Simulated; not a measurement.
# A family in space group Fm-3m

Level of theory: DFT, PBE, all-electron LAPW, scalar-relativistic.

All cells have space group Fm-3m and are held fixed (conventional cell and sites). Prototypes and MP cells are computed structures that needn't be known or stable phases of these compounds. Gaps are the smallest over the k mesh and a high-symmetry path; Bader charges come from PAW runs of the same cells. Open d or f shells run without spin or U come out metallic where the real compound may not be. Semilocal functionals give too small gaps and can close them; gaps under 0.4 eV may also close off the mesh.

Spin–orbit coupling is left out, though it moves levels of the heavy atoms by tenths of an eV or more.

K2S: a = 7.39 Å, b = 7.39 Å, c = 7.39 Å; K 8c (0.250 0.750 0.750), S 4a (0.000 0.000 0.000); 7×7×7 mesh, smearing 0.01 eV, COD 1011375, reported
SnS2: a = 6.50 Å, b = 6.50 Å, c = 6.50 Å; Sn 4a (0.000 0.000 0.000), S 8c (0.250 0.750 0.750); 10×10×10 mesh, smearing 0.05 eV, fluorite type, relaxed by us
Tl2S: a = 7.37 Å, b = 7.37 Å, c = 7.37 Å; S 4a (0.000 0.000 0.000), Tl 8c (0.250 0.750 0.750); 10×10×10 mesh, smearing 0.05 eV, fluorite type, relaxed by us
ZrS2: a = 6.26 Å, b = 6.26 Å, c = 6.26 Å; Zr 4a (0.000 0.000 0.000), S 8c (0.250 0.750 0.750); 12×12×12 mesh, smearing 0.05 eV, fluorite type, relaxed by us
RuS2: a = 5.73 Å, b = 5.73 Å, c = 5.73 Å; Ru 4a (0.000 0.000 0.000), S 8c (0.250 0.750 0.750); 11×11×11 mesh, smearing 0.03 eV, fluorite type, relaxed by us
Rb2S: a = 7.65 Å, b = 7.65 Å, c = 7.65 Å; Rb 8c (0.250 0.750 0.750), S 4a (0.000 0.000 0.000); 7×7×7 mesh, smearing 0.02 eV, COD 1010429, reported, may be off

| compound | P (GPa) | gap (eV) | Bader charges (e) |
| --- | --- | --- | --- |
| K2S | 0.6 | 2.39 | K +0.76, S -1.51 |
| SnS2 | 0.0 | none | Sn +1.36, S -0.68 |
| Tl2S | 0.0 | none | S -0.93, Tl +0.46 |
| ZrS2 | 0.0 | none | Zr +2.11, S -1.06 |
| Rb2S | 1.3 | 2.11 | Rb +0.74, S -1.48 |

Question: Predict the row of RuS2 (its pressure aside) (no spin polarisation).

Answer: Gap (eV): none, Bader charges (e): Ru +0.69, S -0.34.

Timing: 12 timed runs behind this (inputs of 3 atoms) took 7.8 to 45 s of wall time each (median 18 s), on one thread of Arm Neoverse V2 (where recorded). Launch command of the longest: `dft run input.yaml --threads 1 --pin off --max-ram 3072MiB --backend cpu --events-out ev --progress --plain --runs-dir out`. Some hosts were shared with other jobs. The program was a development build.
